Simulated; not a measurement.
NiO$_{2}$: do energies and stresses tell the same story?

The calculation used DFT PBE+U+D3(BJ), scalar-relativistic, plane waves, PAW.

Plane waves to 420 eV, a k mesh through Γ of 12×12×6 on the computed 3-atom cell and Gaussian smearing (0.02 eV); U_eff Ni 6.20 eV on the d shells (Löwdin-orthogonalised atomic orbitals); no spin polarisation.

Relaxed cell: P-3m1, a = 2.808 Å, b = 2.808 Å, c = 4.474 Å, α = 90.00°, β = 90.00°, γ = 120.00°, 3 atoms in the primitive cell. Whether it is the stable form of this composition wasn't checked.

Energies at zero smearing and pressures from the stress tensor, at volumes with shape and atoms relaxed:
```
V (Å³/atom) E − E(first) (meV/atom) P (GPa)
      8.959                     0.00     8.33
      9.265                   -12.66     5.15
      9.570                   -20.05     2.79
      9.876                   -23.67     1.14
     10.181                   -24.60    -0.01
     10.486                   -23.83    -0.79
     10.792                   -21.92    -1.24
     11.199                   -18.42    -1.54
```

Check P = −dE/dV between neighbouring volumes, and get the bulk modulus from the pressures alone.

With 1 eV/Å³ = 160.2 GPa:
```tsv
middle V (Å³/atom)	−ΔE/ΔV (GPa)	mean P (GPa)
9.112	6.643	6.738
9.417	3.874	3.966
9.723	1.898	1.963
10.028	0.488	0.567
10.334	-0.403	-0.397
10.639	-1.001	-1.011
10.995	-1.378	-1.389
```

The two differ by 0.10 GPa at most. The mean of two end pressures misses the average over a step by about ΔV² P″/12, up to 0.08 GPa here; with that taken off 0.04 GPa remains, from the finite cutoff, the mesh or the relaxation's tolerance. Around V = 10.181 Å³/atom, the two neighbours give B = −V ΔP/ΔV = 10.181 × 1.93 / 0.611 = 32.1 GPa, against B0 = 31.5 GPa from the Birch–Murnaghan fit of the energies, which describes these points poorly (B0' = 13.2).

A ferromagnetic start lost its moments in a first run, so spin was left out; other magnetic orders weren't tried.

Cost: 9 runs of about 6.4 core-minutes in all, on Intel Xeon Platinum 8259CL (Skylake/Cascade Lake) (shared hosts).

Energies and stresses do tell the same story: both place equilibrium near 10.181 Å³/atom and give nearly the same bulk modulus there. The more telling feature is how quickly the resistance to volume change fades, with the pressure rising steeply on compression but levelling off under tension. This suggests that the volume change is taken up mainly by the gap between the NiO$_{2}$ sheets, where weak attraction meets steep oxygen–oxygen repulsion, while the strong, partly covalent Ni–O bonds within the sheets deform much less. The modulus would then mostly measure interlayer cohesion, not the stiffness of the Ni–O framework. Such uneven compression would also explain the large B0' and the poor Birch–Murnaghan fit, since that form suits a more uniformly strained solid. The loss of moments from the ferromagnetic start fits formal Ni(IV), whose low-spin d⁶ configuration fills the t₂g-derived levels. Agreement between energy and stress shows that the two are consistent with each other, not that the interlayer attraction, to which the dispersion term contributes directly, has the right strength.
